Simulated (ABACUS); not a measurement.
# CaF2 (Fluorite) (Fm-3m) in ABACUS: equation of state, part 2 of 2

ABACUS 3.10.1. Earlier steps stand in the parts before.

### 4 Equation of state, PBE, 13.31 Å³/atom (volume scaled by 0.98)

INPUT

```
INPUT_PARAMETERS
suffix              CaF2
calculation         scf
basis_type          pw
pseudo_dir          ./
symmetry            1
dft_functional      pbe
ecutwfc             84
pseudo_rcut         10
nspin               1
nbands              16
ks_solver           dav
smearing_method     fd
smearing_sigma      0.00367493
scf_thr             1e-08
scf_nmax            100
mixing_type         broyden
mixing_beta         0.7
cal_force           1
cal_stress          1
kpar                4
```

STRU

```
ATOMIC_SPECIES
Ca 40.0780 Ca.upf
F 18.9984 F.upf

LATTICE_CONSTANT
1.8897261246

LATTICE_VECTORS
0.0000000000 2.7126705887 2.7126705887
2.7126705887 0.0000000000 2.7126705887
2.7126705887 2.7126705887 0.0000000000

ATOMIC_POSITIONS
Direct

Ca
0.0
1
0.0000000000 0.0000000000 0.0000000000 1 1 1

F
0.0
2
0.7500000000 0.7500000000 0.7500000000 1 1 1
0.2500000000 0.2500000000 0.2500000000 1 1 1
```

KPT

```
K_POINTS
0
Gamma
8 8 8 0 0 0
```

Potentials or basis: PseudoDojo NC SR 0.4.1 PBE standard, plane waves.

Run with:

```sh
> OMP_NUM_THREADS=1 mpirun -np 4 abacus > log
```

running log:

```text
ABACUS v3.10.1

               Atomic-orbital Based Ab-initio Computation at UStc

 ------------------------------------------------------------------------------------

 READING GENERAL INFORMATION
                           global_out_dir = OUT.CaF2/
                           global_in_card = INPUT
                               pseudo_dir = ./
                              orbital_dir =
                                    DSIZE = 4
                                    GSIZE = 1

 READING UNITCELL INFORMATION
                                    ntype = 2
                  lattice constant (Bohr) = 1.88973
              lattice constant (Angstrom) = 1

 READING ATOM TYPE 1
                               atom label = Ca
                      L=0, number of zeta = 1
                      L=1, number of zeta = 1
                      L=2, number of zeta = 1
             number of atom for this type = 1

 READING ATOM TYPE 2
                               atom label = F
                      L=0, number of zeta = 1
                      L=1, number of zeta = 1
                      L=2, number of zeta = 1
             number of atom for this type = 2

                        TOTAL ATOM NUMBER = 3
DIRECT COORDINATES
    atom                   x                   y                   z     mag                  vx                  vy                  vz
taud_Ca1            0.0000000000        0.0000000000        0.0000000000  0.0000        0.0000000000        0.0000000000        0.0000000000
taud_F1            0.7500000000        0.7500000000        0.7500000000  0.0000        0.0000000000        0.0000000000        0.0000000000
taud_F2            0.2500000000        0.2500000000        0.2500000000  0.0000        0.0000000000        0.0000000000        0.0000000000

                          Volume (Bohr^3) = 269.413
                             Volume (A^3) = 39.9228

 Lattice vectors: (Cartesian coordinate: in unit of a_0)
                   +0            +2.71267            +2.71267
             +2.71267                  +0            +2.71267
             +2.71267            +2.71267                  +0
 Reciprocal vectors: (Cartesian coordinate: in unit of 2 pi/a_0)
             -0.18432            +0.18432            +0.18432
             +0.18432            -0.18432            +0.18432
             +0.18432            +0.18432            -0.18432
 The esolver type has been set to : ksdft_pw

                PAO radial cut off (Bohr) = 10

 Read in pseudopotential file is Ca.upf
                     pseudopotential type = NC
          exchange-correlation functional = PBE
                 nonlocal core correction = 1
                        valence electrons = 10
                                     lmax = 2
                           number of zeta = 3
                     number of projectors = 6
                           L of projector = 0
[... 5 lines left out ...]
                PAO radial cut off (Bohr) = 10

 Read in pseudopotential file is F.upf
                     pseudopotential type = NC
          exchange-correlation functional = PBE
                 nonlocal core correction = 1
                        valence electrons = 7
                                     lmax = 2
                           number of zeta = 2
                     number of projectors = 5
                           L of projector = 0
                           L of projector = 0
                           L of projector = 1
                           L of projector = 1
                           L of projector = 2
     initial pseudo atomic orbital number = 13

 SETUP THE ELECTRONS NUMBER
            electron number of element Ca = 10
      total electron number of element Ca = 10
             electron number of element F = 7
       total electron number of element F = 14
            AUTOSET number of electrons:  = 24
                           occupied bands = 12
                                   NBANDS = 16
                                   NLOCAL = 27

[... 86 lines left out ...]
       5  0.50000000  0.50000000  0.50000000  0.0078       4
       6  0.12500000  0.12500000  0.00000000  0.0117       9
[... 21 lines left out ...]
      28 -0.12500000  0.50000000  0.37500000  0.0234     101
      29  0.50000000  0.25000000 -0.25000000  0.0117     166

                               nkstot now = 29
[... K-POINTS DIRECT COORDINATES: 29 rows ...]

           k-point number in this process = 8
       minimum distributed K point number = 7
[... stars of the k points ...]

[... K-POINTS CARTESIAN COORDINATES: 8 rows ...]

[... K-POINTS DIRECT COORDINATES: 8 rows ...]

 SETUP PLANE WAVES FOR WAVE FUNCTIONS
     energy cutoff for wavefunc (unit:Ry) = 84
              fft grid for wave functions = [ 45, 45, 45 ]
                    number of plane waves = 4111
                         number of sticks = 349

 PARALLEL PW FOR WAVE FUNCTIONS
     PROC   COLUMNS(POT)             PW
        1            349           4111
 --------------- sum -------------------
        1            349           4111

 SETUP NONLOCAL PSEUDOPOTENTIALS IN PLANE WAVE BASIS
 Ca non-local projectors:
 projector 1 L=0
 projector 2 L=0
 projector 3 L=1
 projector 4 L=1
 projector 5 L=2
 projector 6 L=2
 F non-local projectors:
 projector 1 L=0
 projector 2 L=0
 projector 3 L=1
 projector 4 L=1
 projector 5 L=2
      TOTAL NUMBER OF NONLOCAL PROJECTORS = 44

 Init Non-Local PseudoPotential table :
 Init Non-Local-Pseudopotential done.

                                     npwx = 3531

 Make real space PAO into reciprocal space.
       max mesh points in Pseudopotential = 1001
     dq(describe PAO in reciprocal space) = 0.01
                                    max q = 1104

 number of pseudo atomic orbitals for Ca is 3
WARNING: norm of atomic wavefunction # 3 of atomic type Ca is 0.998766, renormalized

 number of pseudo atomic orbitals for F is 2

 -------------------------------------------
 SELF-CONSISTENT
 -------------------------------------------
                                 init_chg = atomic

 PW ALGORITHM --------------- ION=   1  ELEC=   1--------------------------------

 Density error is 0.328243379747
                          Error Threshold = 0.01
----------------------------------------------------------
     Energy           Rydberg                 eV
----------------------------------------------------------
 E_KohnSham     -176.4396313742      -2400.5843397092
 E_Harris       -171.9074663648      -2338.9210713050
 E_Fermi        0.3962402970         5.3911258167
----------------------------------------------------------
[... 75 lines left out ...]
 Density error is 5.12403367997e-09
                          Error Threshold = 6.24729505673e-11
----------------------------------------------------------
     Energy           Rydberg                 eV
----------------------------------------------------------
 E_KohnSham     -176.5700134008      -2402.3582781878
 E_KS(sigma->0) -176.5700134008      -2402.3582781878
 E_Harris       -176.5700362123      -2402.3585885537
 E_band         -13.1787583857       -179.3062066109
 E_one_elec     -63.0877346162       -858.3526646927
 E_Hartree      44.4827917490        605.2194307332
 E_xc           -37.1019065593       -504.7973358705
 E_Ewald        -120.8631639742      -1644.4277083578
 E_entropy(-TS) 0.0000000000         0.0000000000
 E_descf        0.0000000000         0.0000000000
 E_exx          0.0000000000         0.0000000000
 E_Fermi        0.6720988580         9.1443740882
----------------------------------------------------------

 charge density convergence is achieved
 final etot is -2402.3582782 eV
 EFERMI = 9.1443740882 eV

 STATE ENERGY(eV) AND OCCUPATIONS    NSPIN == 1
 1/8 kpoint (Cartesian) = 0.0000 0.0000 0.0000 (3479 pws)
       1       -32.3397     0.00390625
       2       -16.3062     0.00390625
       3       -15.5043     0.00390625
       4       -13.2706     0.00390625
       5       -13.2706     0.00390625
       6       -13.2706     0.00390625
[... 8 lines left out ...]
      15        12.8632    1.95166e-35
      16        14.9850    7.26189e-54
[... 76 lines left out ...]
       3       -15.5529      0.0234375
       4       -13.2872      0.0234375
       5       -13.2872      0.0234375
       6       -13.1619      0.0234375
[... 8 lines left out ...]
      15        12.9851    1.02363e-35
      16        14.7880    2.23978e-51

[... levels at 2 further k points ...]

------------------------------------------------------------------------------------------
 TOTAL-FORCE (eV/Angstrom)
------------------------------------------------------------------------------------------
                       Ca1         0.0000000000         0.0000000000         0.0000000000
                        F1         0.0000000000         0.0000000000         0.0000000000
                        F2         0.0000000000         0.0000000000         0.0000000000
------------------------------------------------------------------------------------------

----------------------------------------------------------------
 TOTAL-STRESS (KBAR)
----------------------------------------------------------------
        36.9118204912        -0.0000000000        -0.0000000000
        -0.0000000000        36.9118204912         0.0000000000
        -0.0000000000         0.0000000000        36.9118204912
----------------------------------------------------------------
 TOTAL-PRESSURE: 36.911820 KBAR

 --------------------------------------------
 !FINAL_ETOT_IS -2402.3582781878385504 eV
 --------------------------------------------
```

Results:

| Quantity | Value |
| --- | --- |
| Free energy | -2402.3583 eV |
| Pressure | 3.7 GPa |
| Band gap on the k mesh | 7.45 eV, indirect (least direct gap 7.71 eV) |

### 5 Equation of state, PBE, 13.58 Å³/atom

INPUT is that of step 4.

STRU, as its differences from that of step 4:

```diff
@@ -8,5 +8,5 @@
 LATTICE_VECTORS
-0.0000000000 2.7126705887 2.7126705887
-2.7126705887 0.0000000000 2.7126705887
-2.7126705887 2.7126705887 0.0000000000
+0.0000000000 2.7310000000 2.7310000000
+2.7310000000 0.0000000000 2.7310000000
+2.7310000000 2.7310000000 0.0000000000
```

KPT is that of step 4.

Run with:

```sh
> OMP_NUM_THREADS=1 mpirun -np 4 abacus > log
```

It converged, with:

```yaml
Free_energy: -2402.3724 eV
Pressure: 1.9 GPa
Band_gap_on_the_k_mesh: 7.33 eV, indirect (least direct gap 7.59 eV)
```

### 6 Equation of state, PBE, 13.85 Å³/atom (volume scaled by 1.02)

INPUT is that of step 5.

STRU, as its differences from that of step 5:

```diff
@@ -8,5 +8,5 @@
 LATTICE_VECTORS
-0.0000000000 2.7310000000 2.7310000000
-2.7310000000 0.0000000000 2.7310000000
-2.7310000000 2.7310000000 0.0000000000
+0.0000000000 2.7490866198 2.7490866198
+2.7490866198 0.0000000000 2.7490866198
+2.7490866198 2.7490866198 0.0000000000
```

KPT is that of step 5.

Potentials or basis: PseudoDojo NC SR 0.4.1 PBE standard, plane waves.

Run with:

```sh
> OMP_NUM_THREADS=1 mpirun -np 4 abacus > log
```

It converged, with:

| Item | Value |
| --- | --- |
| Free energy | -2402.3778 eV |
| Pressure | 0.2 GPa |
| Band gap on the k mesh | 7.21 eV, indirect (least direct gap 7.46 eV) |

### 7 Equation of state, PBE, 14.12 Å³/atom (volume scaled by 1.04)

INPUT is that of step 6.

STRU, as its differences from that of step 6:

```diff
@@ -8,5 +8,5 @@
 LATTICE_VECTORS
-0.0000000000 2.7490866198 2.7490866198
-2.7490866198 0.0000000000 2.7490866198
-2.7490866198 2.7490866198 0.0000000000
+0.0000000000 2.7669383318 2.7669383318
+2.7669383318 0.0000000000 2.7669383318
+2.7669383318 2.7669383318 0.0000000000
```

KPT is that of step 6.

Run with:

```sh
> OMP_NUM_THREADS=1 mpirun -np 4 abacus > log
```

Results (log left out):

```
Free energy            : -2402.3753 eV
Pressure               : -1.2 GPa
Band gap on the k mesh : 7.10 eV, indirect (least direct gap 7.35 eV)
```

### 8 Equation of state, PBE, 14.39 Å³/atom (volume scaled by 1.06)

INPUT is that of step 7.

STRU, as its differences from that of step 7:

```diff
@@ -8,5 +8,5 @@
 LATTICE_VECTORS
-0.0000000000 2.7669383318 2.7669383318
-2.7669383318 0.0000000000 2.7669383318
-2.7669383318 2.7669383318 0.0000000000
+0.0000000000 2.7845626180 2.7845626180
+2.7845626180 0.0000000000 2.7845626180
+2.7845626180 2.7845626180 0.0000000000
```

KPT is that of step 7.

Run with:

```sh
> OMP_NUM_THREADS=1 mpirun -np 4 abacus > log
```

It converged, with:

- Free energy: -2402.3657 eV
- Pressure: -2.6 GPa
- Band gap on the k mesh: 6.99 eV, indirect (least direct gap 7.23 eV)

### 9 Equation of state, PBE

Potentials or basis: PseudoDojo NC SR 0.4.1 PBE standard, plane waves.

No new run: the results of the series are fitted here.

What came out:

```yaml
Equilibrium_volume: 13.90 Å³/atom
Bulk_modulus: 78 GPa
Pressure_derivative_of_the_bulk_modulus: 4.5
```

Energy against volume, from the lowest point:
| volume (Å³/atom) | energy (meV/atom) |
| --- | --- |
| 12.764 | 26.08 |
| 13.036 | 14.48 |
| 13.308 | 6.50 |
| 13.579 | 1.79 |
| 13.851 | 0.00 |
| 14.122 | 0.84 |
| 14.394 | 4.04 |

PBE usually gives volumes a little too large and moduli too small. Zero-point motion and thermal expansion aren't in these numbers.
